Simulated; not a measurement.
# ThGe2Rh2 under changes of volume

One of the cells (18.327 Å³/atom); the others are scaled copies at fixed shape and fractional positions:

```
CELL_PARAMETERS angstrom
-2.12901 2.12901 5.05425
2.12901 -2.12901 5.05425
2.12901 2.12901 -5.05425
ATOMIC_POSITIONS crystal
Th 0.00000 0.00000 0.00000
Rh 0.25000 0.75000 0.50000
Rh 0.75000 0.25000 0.50000
Ge 0.62500 0.62500 0.00000
Ge 0.37500 0.37500 0.00000
```

```yaml
Program: an electronic-structure code
Functional: PBE
Potentials_or_basis: built-in PAW
Cutoff: "420 eV (not typed: the program's choice for these potentials)"
k_mesh: 9 × 9 × 9
Occupations: fermi-dirac, width 0.05 eV
Spin: no spin polarisation
```

```csv
volume (Å³/atom),energy over the lowest point (meV/atom),pressure (GPa),largest force (eV/Å)
17.249,44.69,12.6,0.862
17.609,21.26,8.4,0.695
17.968,6.67,4.7,0.542
18.327,0.00,1.4,0.401
18.687,0.42,-1.6,0.271
19.046,?,?,?
```

Q: What does the run at 19.046 Å³/atom give?

A: Energy over the lowest point 7.18 meV/atom; pressure -4.3 GPa; largest force 0.151 eV/Å.

Worked out: A Birch-Murnaghan fit of order 3 (a polynomial in V^(-2/3)) to the other rows has its minimum at 18.48 Å³/atom with B0 = V·E''(V) = 156 GPa and B' = 4.4 at fixed shape and positions, which overstates the stiffness. It gives 7.24 meV/atom at 19.046 Å³/atom, against the run's 7.18, and -dE/dV = -4.4 GPa, against -4.3.

Energies are extrapolated to zero smearing.

Caveats: the cell's inner coordinates are idealised or old, which leaves forces on the atoms.

Cost: 6 timed runs behind this (PBE single point; inputs of 5 atoms) took 7 to 10 s of wall time each (median 8.7 s), on 2 threads of Arm Neoverse V2. Launch command: `dft run input.yaml --threads 2 --pin off --max-ram 5120MiB --backend cpu --events-out ev --progress --plain --runs-dir out`. The hosts were shared, and the program was a development build.
